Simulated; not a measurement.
Input and command of a plane-wave DFT calculation:

```yaml
crystal:
  lattice:
    - [7.7337451206, 0.0, 0.0]
    - [0.0, 7.7337451206, 0.0]
    - [0.0, 0.0, 25.5549836187]
  atoms:
    - { symbol: In, position: [0.25, 0.25, 0.3130504844] }
    - { symbol: In, position: [0.25, 0.75, 0.3130504844] }
    - { symbol: In, position: [0.75, 0.25, 0.3130504844] }
    - { symbol: In, position: [0.75, 0.75, 0.3130504844] }
    - { symbol: P, position: [0.5, 0.5, 0.3130504844] }
    - { symbol: P, position: [0.5, 0.0, 0.3130504844] }
    - { symbol: P, position: [0.0, 0.5, 0.3130504844] }
    - { symbol: P, position: [0.0, 0.0, 0.3130504844] }
    - { symbol: In, position: [0.5, 0.5, 0.4211398266] }
    - { symbol: In, position: [0.5, 0.0, 0.4211398266] }
    - { symbol: In, position: [0.0, 0.5, 0.4211398266] }
    - { symbol: In, position: [0.0, 0.0, 0.4211398266] }
    - { symbol: P, position: [0.75, 0.75, 0.419495556] }
    - { symbol: P, position: [0.75, 0.25, 0.419495556] }
    - { symbol: P, position: [0.25, 0.75, 0.419495556] }
    - { symbol: P, position: [0.25, 0.25, 0.419495556] }
    - { symbol: In, position: [0.75, 0.75, 0.5250790526] }
    - { symbol: In, position: [0.75, 0.25, 0.5250790526] }
    - { symbol: In, position: [0.25, 0.75, 0.5250790526] }
    - { symbol: In, position: [0.25, 0.25, 0.5250790526] }
    - { symbol: P, position: [0.0, 0.0, 0.5296639421] }
    - { symbol: P, position: [0.0, 0.5, 0.5296639421] }
    - { symbol: P, position: [0.5, 0.0, 0.5296639421] }
    - { symbol: P, position: [0.5, 0.5, 0.5296639421] }
    - { symbol: C, position: [0.1595043065, 1.1943147544, 0.6391103045] }
    - { symbol: "N", position: [0.1698922729, 1.0310527697, 0.6678992097] }
    - { symbol: C, position: [0.2205584553, 0.8906593521, 0.6326927696] }
    - { symbol: H, position: [0.0624630551, 1.1860771787, 0.6070656743] }
    - { symbol: H, position: [0.2879535208, 1.2286487273, 0.6226047177] }
    - { symbol: H, position: [0.1199868633, 1.2991221823, 0.666294826] }
    - { symbol: H, position: [0.046124711, 1.0028919834, 0.6821351805] }
    - { symbol: H, position: [0.125, 0.875, 0.6004916141] }
    - { symbol: H, position: [0.2268270576, 0.7677254479, 0.6550641398] }
    - { symbol: H, position: [0.3508080262, 0.9159909842, 0.6159954394] }
basis:
  ecutwfc: 420
kpoints:
  mp_grid: { grid: [3, 3, 1] }
hamiltonian:
  xc: pbe
  dispersion: d3bj
scf:
  occupations: { method: gaussian, width: 0.1 }
output:
  forces: true
  eigenvalues: true
  write_density: true
  write_potential: true
  elf: true
  volumetric_format: npy
relax:
  adjacent_minimum: "off"
  f_tol: 0.04
  max_steps: 100
  constraints: [{ sites: [0, 1, 2, 3, 4, 5, 6, 7] }]
efield:
  axis: 3
  dipole_correction: true
  ramp_width: 0.04
```

```bash
dft run input.yaml --threads 4 --pin off --max-ram 10240MiB --backend cpu --events-out ev --progress --plain --runs-dir out
```

Processor: Intel(R) Xeon(R) Processor @ 2.50GHz (Skylake/Cascade Lake), 4 threads, on a host shared with other jobs.

Q: Estimate time, memory and problem size.

A: About 16 min on 4 threads of Intel(R) Xeon(R) Processor @ 2.50GHz (Skylake/Cascade Lake), with other jobs on the host, peak memory 4.5 GiB. It solves 152 bands at 5 k points (the mesh reduced by symmetry) with about 29889 plane waves, in 79 SCF iterations over 10 ionic steps.
